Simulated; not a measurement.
YSb: phonons with PBEsol

YSb:

```
Sb Y
1.0
     0.00000    3.09500    3.09500
     3.09500    0.00000    3.09500
     3.09500    3.09500    0.00000
Sb Y
1 1
Direct
  0.00000 0.00000 0.00000
  0.50000 0.50000 0.50000
```

```yaml
Program: an electronic-structure code
Task: phonons
Functional: PBEsol
Potentials_or_basis: built-in PAW
Cutoff: "420 eV (not typed: the program's choice for these potentials)"
k_mesh: 6 × 6 × 6
Occupations: fermi-dirac, width 0.05 eV
Spin: no spin polarisation
q_mesh: 2 × 2 × 2
Path: "[[\"G\", \"X\", \"W\", \"K\", \"G\", \"L\", \"U\", \"W\", \"L\", \"K\"], [\"U\", \"X\"]]"
Points_for_each_segment_of_the_path: 8
```

```
Band gap on the k mesh   : none (metal or under the smearing width)
Highest phonon frequency : 170 cm⁻¹
```

Levels at points of the mesh, in eV from the Fermi level:
```csv
k point,band 11,band 12,band 13,band 14,band 15,band 16
"(0.00, 0.00, 0.00)",0.92,0.92,0.92,1.26,1.26,1.26
"(0.00, 0.00, -0.50)",-4.02,-1.60,-1.60,3.06,3.06,3.30
"(0.00, -0.50, -0.50)",-2.71,-0.56,-0.56,-0.28,2.70,3.04
```

Phonon frequencies in cm⁻¹ (negative: imaginary):
```csv
q point,frequencies
"(0.000, 0.000, 0.000)",0 0 0 157 157 157
"(0.000, 0.000, -0.500)",114 114 116 116 134 170
"(0.000, -0.500, -0.500)",64 64 74 139 139 160
```

Wall time 22 s on 2 threads of Intel(R) Xeon(R) Platinum 8259CL CPU @ 2.50GHz (Skylake/Cascade Lake) (shared host), peak memory 0.6 GiB.

Caveat: the q mesh is small, so phonon branches between its points and thermal values are rough; some levels weren't fully converged. The run has no spin-orbit coupling, so splittings on Sb are missing.
